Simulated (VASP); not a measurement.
**Li2Se: relaxation of cell and atoms with PBE+TS**

Li2Se:

```
CELL_PARAMETERS angstrom
0.00000 3.00250 3.00250
3.00250 0.00000 3.00250
3.00250 3.00250 0.00000
ATOMIC_POSITIONS crystal
Se 0.00000 0.00000 0.00000
Li 0.75000 0.75000 0.75000
Li 0.25000 0.25000 0.25000
```

| Quantity | Value |
| --- | --- |
| Program | VASP 6.6.1 |
| Task | relaxation of cell and atoms |
| Functional | PBE |
| Dispersion | TS |
| Potentials or basis | VASP PAW PBE potentials, release 64 (Se, Li_sv) |
| Cutoff | 600 eV |
| k mesh | 8 × 8 × 8 |
| Occupations | fermi-dirac, width 0.05 eV |
| Spin | no spin polarisation |
| Further INCAR settings | ALGO = Normal; EDIFF = 1e-06; IBRION = 2; EDIFFG = -0.02; NSW = 40; ISIF = 3 |

* Relaxed volume: 15.38 Å³/atom
* Relaxed cell: a = 4.026 Å, b = 4.026 Å, c = 4.026 Å, α = 60.00°, β = 60.00°, γ = 60.00°
* Space group after relaxing (to 0.05 Å): Fm-3m (No. 225)
* Energy gained by relaxing: 90.5 meV/atom
* Ionic steps: 5
* Pressure after relaxing: 0.0 GPa
* Band gap on the k mesh: 2.81 eV, indirect (least direct gap 4.11 eV)
* Hirshfeld charges: Se -0.20; Li +0.10 e
* Dispersion energy per atom: -0.974 eV

The path:
| step | energy change (eV) | largest force (eV/Å) | pressure (GPa) | volume (Å³) |
| --- | --- | --- | --- | --- |
| 1 | 0.0000 | 0.0000 | -8.79 | 54.14 |
| 2 | -0.2682 | 0.0000 | -0.85 | 46.74 |
| 3 | -0.2707 | 0.0000 | -0.29 | 46.35 |
| 4 | -0.2714 | 0.0000 | 0.84 | 45.57 |
| 5 | -0.2714 | 0.0000 | -0.01 | 46.15 |

Final structure:
```yaml
crystal:
  lattice:
    - [0.00000, 2.84686, 2.84686]
    - [2.84686, 0.00000, 2.84686]
    - [2.84686, 2.84686, 0.00000]
  atoms:
    - { symbol: Se, position: [0.00000, 0.00000, 0.00000] }
    - { symbol: Li, position: [0.75000, 0.75000, 0.75000] }
    - { symbol: Li, position: [0.25000, 0.25000, 0.25000] }
```

Levels at points of the mesh, in eV from the valence-band top:
| k point | band 2 | band 3 | band 4 | band 5 | band 6 | band 7 | band 8 | band 9 | band 10 |
| --- | --- | --- | --- | --- | --- | --- | --- | --- | --- |
| (0.00, 0.00, 0.00) | -44.46 | -11.86 | 0.00 | 0.00 | 0.00 | 4.11 | 5.67 | 5.67 | 5.67 |
| (0.50, 0.00, 0.00) | -44.48 | -11.36 | -3.49 | -0.66 | -0.66 | 5.80 | 6.01 | 6.01 | 8.62 |
| (0.50, 0.50, 0.00) | -44.48 | -11.22 | -2.67 | -1.80 | -1.80 | 2.81 | 6.59 | 11.43 | 11.43 |

Wall time 35 s on 1 thread of Intel(R) Xeon(R) 6975P-C (Granite Rapids), with other jobs on the host, peak memory 0.22 GiB.

Caveat: the cutoff is under 1.25 times the usual one of these potentials, so pressure, stress and relaxed cells hold a basis-set (Pulay) error; the volume moved by -15 % from the deposited cell, more than functionals usually miss. Expect the measured gap to be larger: semilocal functionals such as PBE lack the derivative discontinuity.
